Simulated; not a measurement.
Compressing SnP: a fit and a missing row

SnP, Fm-3m, a = 5.551 Å. The structure is a Materials Project entry; whether it is the stable form wasn't checked. The program: r2SCAN, PAW, 500 eV, Γ-centred 14×14×14 mesh on 2 atoms, Gaussian smearing 0.10 eV; no spin polarisation. Symmetry fixes shape and atoms, so the cell is only scaled; pressure is positive in compression.

```tsv
V (Å³/atom)	P (GPa)
20.094	?
20.736	2.69
21.377	0.00
22.018	-2.28
22.659	-4.18
```

Take V0 = 21.377 Å³/atom, fit the third-order Birch–Murnaghan form to the other rows, and predict the missing pressure.

With the Eulerian strain f = ½[(V0/V)^(2/3) − 1] and y = P/[3f(1 + 2f)^(5/2)], the form is the line y = B0 + 1.5 B0 (B0′ − 4) f. Rows (f, y): 0.01025, 83.2; -0.00975, 81.9; -0.01904, 80.6. Means f = -0.006180, y = 81.900; Σ(Δf)² = 0.0004481, ΣΔfΔy = 0.03808; the slope is their ratio. y = 82.43 + 84.98 f GPa, so B0 = 82.4 GPa and B0′ = 4 + 2 × (84.98)/(3 × 82.43) = 4.69. At V = 20.094, f = 0.02106, y = 84.22 and P = 5.90 GPa. The run gave 5.87 GPa, so the fit is 0.03 GPa too high, a small miss on the scale of the series. The form still works here, 33 % of the fitted range beyond its end.

Wall times with 2 atoms in the input, where recorded: r2SCAN single point (4 runs), 6.4 to 6.7 s each; r2SCAN cell relaxation, 27 s. They ran on one thread (processor not recorded). Each time covers all that its run computed. The program was a development build.
